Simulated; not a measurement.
## RbHO and its elements: a formation energy from the elements

Computed with an electronic-structure code through its Python package.

Input file `rbho_rbho.extxyz`:
```text
6
Lattice="4.17235912 0.0 0.0 0.0 4.15620205 0.0 -1.45568187 0.0 5.77172594" Properties=species:S:1:pos:R:3 pbc="T T T"
Rb    0.30357733    1.03905051    1.66388072
Rb    2.41309991    3.11715154    4.10784523
H     0.65110949    1.03905051    5.32354963
H     2.06556775    3.11715154    0.44817631
O     0.25216074    1.03905051    4.44360903
O     2.46451650    3.11715154    1.32811691
```

The script reads `rbho_rb.xyz`:
```text
1
Lattice="-2.8025 2.8025 2.8025 2.8025 -2.8025 2.8025 2.8025 2.8025 -2.8025" Properties=species:S:1:pos:R:3 pbc="T T T"
Rb    0.00000000    0.00000000    0.00000000
```

The script reads `rbho_h2.xyz`:
```text
2
Lattice="9.0 0.0 0.0 0.0 9.5 0.0 0.0 0.0 10.0" Properties=species:S:1:pos:R:3 pbc="T T T"
H     4.50000000    4.75000000    4.62500000
H     4.50000000    4.75000000    5.37500000
```

Contents of `rbho_o2.cif`:
```cif
data_O
_cell_length_a 9.000000
_cell_length_b 9.500000
_cell_length_c 10.000000
_cell_angle_alpha 90.00000
_cell_angle_beta 90.00000
_cell_angle_gamma 90.00000
_symmetry_space_group_name_H-M 'P 1'
_symmetry_Int_Tables_number 1
loop_
_symmetry_equiv_pos_as_xyz
'x, y, z'
loop_
_atom_site_label
_atom_site_type_symbol
_atom_site_fract_x
_atom_site_fract_y
_atom_site_fract_z
O1 O    0.500000    0.500000    0.438500
O2 O    0.500000    0.500000    0.561500
```

Script `formation.py`:
```python
"""Heat of formation of RbHO at zero temperature, after relaxing cells and atoms."""

from collections import Counter
import logging
import sys
import warnings

import dft as az
from ase.io import read
import numpy as np

logging.basicConfig(stream=sys.stdout, format="%(name)s: %(message)s")
log = logging.getLogger("dft_job")
log.setLevel(logging.INFO)

POLARISED = {"O2"}

GASES = {"H2", "O2"}


def compute(name, crystal):
    calc = (
        crystal.calculation()
        .basis(500)
        .kpoints(spacing=0.3)
        .occupations("cold", width=0.05)
        .stress()
    )
    if name in POLARISED:
        calc = calc.spin("collinear")
    if name in GASES:
        return calc.kpoints(1, 1, 1).relax(force_tolerance=0.02, max_steps=60).run(threads=1, backend="cpu")
    calc = calc.relax(force_tolerance=0.02, max_steps=60, cell=True)
    return calc.run(threads=1, backend="cpu")


def counts(outcome):
    return Counter(site.symbol for site in outcome.lattice.sites)

def formation_energy(outcome, mu):
    n = counts(outcome)
    return (outcome.report["energy_sigma0_ev"] - sum(k * mu[element] for element, k in n.items())) / sum(n.values())


def volume_per_atom(outcome):
    return abs(np.linalg.det(outcome.lattice.cell_ang)) / len(outcome.lattice.sites)

warnings.simplefilter("ignore")

phases = {}
rbho = az.Crystal.from_extxyz("rbho_rbho.extxyz")
phases["RbHO"] = rbho
rb = az.Crystal.from_extxyz("rbho_rb.xyz")
phases["Rb"] = rb
h2 = az.Crystal.from_extxyz("rbho_h2.xyz")
phases["H2"] = h2
atoms = read("rbho_o2.cif")
o2 = az.Crystal.from_ase(atoms).moments(O=1.0)
phases["O2"] = o2

done = {}
for name, crystal in phases.items():
    done[name] = compute(name, crystal)
    log.info(f"{name}: {done[name].report['energy_sigma0_ev']:.4f} eV, {len(done[name].lattice.sites)} atoms")

# chemical potentials of the elements at zero temperature
references = {"Rb": "Rb", "H": "H2", "O": "O2"}
mu = {element: done[name].report["energy_sigma0_ev"] / len(done[name].lattice.sites) for element, name in references.items()}

target = done["RbHO"]
heat = formation_energy(target, mu)
rows = [(name, len(o.lattice.sites), volume_per_atom(o), formation_energy(o, mu)) for name, o in done.items()]
log.info("| phase | atoms | V (A^3/atom) | E_form (eV/atom) |")
log.info("| --- | --- | --- | --- |")
for row in rows:
    log.info(f"| {row[0]} | {row[1]:d} | {row[2]:.3f} | {row[3]:.4f} |")
# no correction for the overbinding of the gas molecule is applied
```

```console
$ python formation.py
dft_job: RbHO: -7704.0567 eV, 6 atoms
dft_job: Rb: -3267.3283 eV, 1 atoms
dft_job: H2: -31.7482 eV, 2 atoms
dft_job: O2: -1129.9509 eV, 2 atoms
dft_job: | phase | atoms | V (A^3/atom) | E_form (eV/atom) |
dft_job: | --- | --- | --- | --- |
dft_job: | RbHO | 6 | 18.457 | -1.2835 |
dft_job: | Rb | 1 | 91.593 | 0.0000 |
dft_job: | H2 | 2 | 427.500 | 0.0000 |
dft_job: | O2 | 2 | 427.500 | 0.0000 |
```

Caveats:
- Absolute energies stand on the zero of these potentials, so only differences at equal settings mean something.
- The magnetic order follows from the starting moments and needn't be the lowest.
- For the metals among these phases the mesh is modest: differences between phases can be off by up to 40 meV an atom.
- The program warned that this SCF threshold is loose for forces or stresses.
- No functional is typed, so the default, PBE, holds.
- The cells come from databases of deposited and of computed structures, and not all need be stable phases.
- The compound is the structure given, not necessarily its lowest; energies are at zero temperature, with no correction for gases. Magnetic phases start from parallel moments and may not end in their lowest magnetic state. A semilocal functional's error on such energies is often 0.05 to 0.1 eV an atom, and 0.1 to 0.3 eV against gases such as O2 or F2.
- The script silences warnings, which a real study should read.
- Wall time of the script: 2.8 min on 1 thread of Arm Neoverse V2, on a shared host, peak memory 0.92 GiB.
